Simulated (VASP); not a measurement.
# HPbBrO: electric field gradients with PBE

The system is HPbBrO.

```
CELL_PARAMETERS angstrom
7.50472 0.00000 0.00000
0.00000 4.14855 0.00000
0.00000 0.00000 10.17900
ATOMIC_POSITIONS crystal
H 0.29807 0.25000 0.61419
H 0.79807 0.25000 0.88581
H 0.70193 0.75000 0.38581
H 0.20193 0.75000 0.11419
Pb 0.19560 0.25000 0.91582
Pb 0.69560 0.25000 0.58418
Pb 0.80440 0.75000 0.08418
Pb 0.30440 0.75000 0.41581
Br 0.05437 0.75000 0.67985
Br 0.55437 0.75000 0.82015
Br 0.94563 0.25000 0.32015
Br 0.44563 0.25000 0.17985
O 0.37765 0.25000 0.53835
O 0.87765 0.25000 0.96165
O 0.62235 0.75000 0.46165
O 0.12235 0.75000 0.03835
```

The cell comes from a database or a generator and needn't be the stable form of this composition.

```yaml
Program: VASP 6.6.1
Task: electric field gradients
Functional: PBE
Potentials_or_basis: VASP PAW PBE potentials, release 64 (H, Pb_d, Br, O)
Cutoff: 520 eV
k_mesh: 3 × 5 × 2
Occupations: fermi-dirac, width 0.02 eV
Spin: no spin polarisation
Dipole_correction: no
Further_INCAR_settings: LREAL = Auto; ALGO = Fast; EDIFF = 1e-08; NBANDS = 70
```

* Pressure: 0.1 GPa
* Largest force: 0.131 eV/Å
* Band gap on the k mesh: 3.12 eV, indirect (least direct gap 3.17 eV)

Forces in eV/Å, atoms in the order of the input:
```
H   -0.069  0.000  0.082
H   -0.069  0.000 -0.082
H    0.069  0.000 -0.082
H    0.069  0.000  0.082
Pb  -0.053  0.000  0.036
Pb  -0.053  0.000 -0.036
Pb   0.053  0.000 -0.036
Pb   0.053  0.000  0.036
Br   0.055  0.000 -0.007
Br   0.055  0.000  0.007
Br  -0.055  0.000  0.007
Br  -0.055  0.000 -0.007
O    0.051  0.000 -0.121
O    0.051  0.000  0.121
O   -0.051  0.000  0.121
O   -0.051  0.000 -0.121
```

Stress tensor (GPa, compression positive):
```
 0.04  0.00  0.00
 0.00 -0.08  0.00
 0.00  0.00  0.35
```

Levels at points of the mesh, in eV from the valence-band top:
| k point | band 54 | band 55 | band 56 | band 57 | band 58 | band 59 |
| --- | --- | --- | --- | --- | --- | --- |
| (0.00, 0.00, 0.00) | -0.37 | -0.25 | 0.00 | 3.28 | 3.86 | 4.04 |
| (0.00, 0.00, 0.50) | -0.42 | -0.11 | -0.11 | 3.47 | 3.47 | 4.14 |

Electric field gradients, principal values (V/Å²):
```
 atom      Vxx       Vyy      Vzz
  1 H  -20.522   -20.780   41.302
  2 H  -20.522   -20.780   41.302
  3 H  -20.522   -20.780   41.302
  4 H  -20.522   -20.780   41.302
 5 Pb  -13.723  -101.249  114.972
 6 Pb  -13.723  -101.249  114.972
 7 Pb  -13.723  -101.249  114.972
 8 Pb  -13.723  -101.249  114.972
 9 Br  -13.308   -26.143   39.452
10 Br  -13.308   -26.143   39.452
11 Br  -13.308   -26.143   39.452
12 Br  -13.308   -26.143   39.452
 13 O  -47.111   -51.243   98.354
 14 O  -47.111   -51.243   98.354
 15 O  -47.111   -51.243   98.354
 16 O  -47.111   -51.243   98.354
```

It took 5.3 min on 1 thread of Intel(R) Xeon(R) Platinum 8488C (Sapphire Rapids) (shared host), peak memory 0.45 GiB.

Caveat: spin-orbit coupling is left out, which as a rule narrows the gap of such compounds by several tenths of an eV; an odd mesh through Γ misses points on the zone boundary, where band edges often lie.
